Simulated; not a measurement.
Does relaxation matter for the field gradients of Cs₄PbBr₆?

Start: a refined structure from the COD, taken as it stands.

```yaml
crystal:
  lattice:
    - [6.86110, 3.96126, 5.76633]
    - [-6.86110, 3.96126, 5.76633]
    - [0.00000, -7.92252, 5.76633]
  atoms:
    - { symbol: Cs, position: [0.62505, 0.87495, 0.25000] }
    - { symbol: Cs, position: [0.25000, 0.62505, 0.87495] }
    - { symbol: Cs, position: [0.87495, 0.25000, 0.62505] }
    - { symbol: Cs, position: [0.37495, 0.12505, 0.75000] }
    - { symbol: Cs, position: [0.75000, 0.37495, 0.12505] }
    - { symbol: Cs, position: [0.12505, 0.75000, 0.37495] }
    - { symbol: Cs, position: [0.25000, 0.25000, 0.25000] }
    - { symbol: Cs, position: [0.75000, 0.75000, 0.75000] }
    - { symbol: Pb, position: [0.00000, 0.00000, 0.00000] }
    - { symbol: Pb, position: [0.50000, 0.50000, 0.50000] }
    - { symbol: Br, position: [0.92752, 0.70596, 0.06211] }
    - { symbol: Br, position: [0.06211, 0.92752, 0.70596] }
    - { symbol: Br, position: [0.70596, 0.06211, 0.92752] }
    - { symbol: Br, position: [0.43789, 0.79404, 0.57248] }
    - { symbol: Br, position: [0.79404, 0.57248, 0.43789] }
    - { symbol: Br, position: [0.57248, 0.43789, 0.79404] }
    - { symbol: Br, position: [0.07248, 0.29404, 0.93789] }
    - { symbol: Br, position: [0.93789, 0.07248, 0.29404] }
    - { symbol: Br, position: [0.29404, 0.93789, 0.07248] }
    - { symbol: Br, position: [0.56211, 0.20596, 0.42752] }
    - { symbol: Br, position: [0.20596, 0.42752, 0.56211] }
    - { symbol: Br, position: [0.42752, 0.56211, 0.20596] }
```

Atom numbers follow the list; atoms alike are taken as one site, whose name carries the number of the first.

Method: Kohn–Sham DFT, PBE, plane waves and PAW, scalar-relativistic, 420 eV cutoff, Γ-centred 3×3×3 k-points, Fermi–Dirac smearing 0.02 eV.

The largest force at the start is 0.10 eV/Å. Relaxing the ions at fixed cell moves them by 0.025 Å at most (atom 18, Br) and 0.021 Å rms. End positions:

```
CELL_PARAMETERS angstrom
6.86110 3.96126 5.76633
-6.86110 3.96126 5.76633
0.00000 -7.92252 5.76633
ATOMIC_POSITIONS crystal
Cs 0.62628 0.87372 0.25000
Cs 0.25000 0.62628 0.87372
Cs 0.87372 0.25000 0.62628
Cs 0.37372 0.12628 0.75000
Cs 0.75000 0.37372 0.12628
Cs 0.12628 0.75000 0.37372
Cs 0.25000 0.25000 0.25000
Cs 0.75000 0.75000 0.75000
Pb 0.00000 0.00000 0.00000
Pb 0.50000 0.50000 0.50000
Br 0.92753 0.70338 0.06202
Br 0.06202 0.92753 0.70338
Br 0.70338 0.06202 0.92753
Br 0.43798 0.79662 0.57247
Br 0.79662 0.57247 0.43798
Br 0.57247 0.43798 0.79662
Br 0.07247 0.29662 0.93798
Br 0.93798 0.07247 0.29662
Br 0.29662 0.93798 0.07247
Br 0.56202 0.20338 0.42753
Br 0.20338 0.42753 0.56202
Br 0.42753 0.56202 0.20338
```

```csv
site,atom,moved (Å),first shell before,first shell after,V_zz before (10²¹ V/m²),η before
Cs1,1,0.017,8 Br at 3.69–3.83 Å,8 Br at 3.69–3.82 Å,-3.15,0.16
Cs7,7,0.000,6 Br at 3.56 Å,6 Br at 3.56 Å,-7.42,0.00
Pb,9,0.000,6 Br at 3.03 Å,6 Br at 3.05 Å,-1.11,0.00
Br,11,0.025,1 Pb at 3.03 Å,1 Pb at 3.05 Å,10.71,0.17
```

(1) What are V_zz and η after the relaxation?

Results:

(1) 

| site | atom | V_zz after | η after | change of V_zz |
| --- | --- | --- | --- | --- |
| Cs1 | 1 | -2.94 | 0.18 | +0.21 |
| Cs7 | 7 | -7.07 | 0.00 | +0.35 |
| Pb | 9 | -1.16 | 0.00 | -0.05 |
| Br | 11 | 11.05 | 0.17 | +0.34 |

The largest change of V_zz is on Cs7, from -7.42 to -7.07. In per cent, |V_zz| changes by -7 to -5 on Cs, +4 on Pb, +3 on Br (all sites that start above 0.5).

Spin–orbit coupling is left out, which by the program's warning shifts gradients at and beside heavy atoms such as Pb by some per cent, and by up to a factor of two.

Time and hardware: of two timed runs behind this (inputs of 22 atoms), the shorter took 68 s of wall time and the longer 1.8 min, on one thread of Arm Neoverse V2. Launch command: `dft run input.yaml --threads 1 --pin off --max-ram 3072MiB --backend cpu --events-out ev --progress --plain --runs-dir out`. The hosts were shared, so the times are rough. The program was a development build.
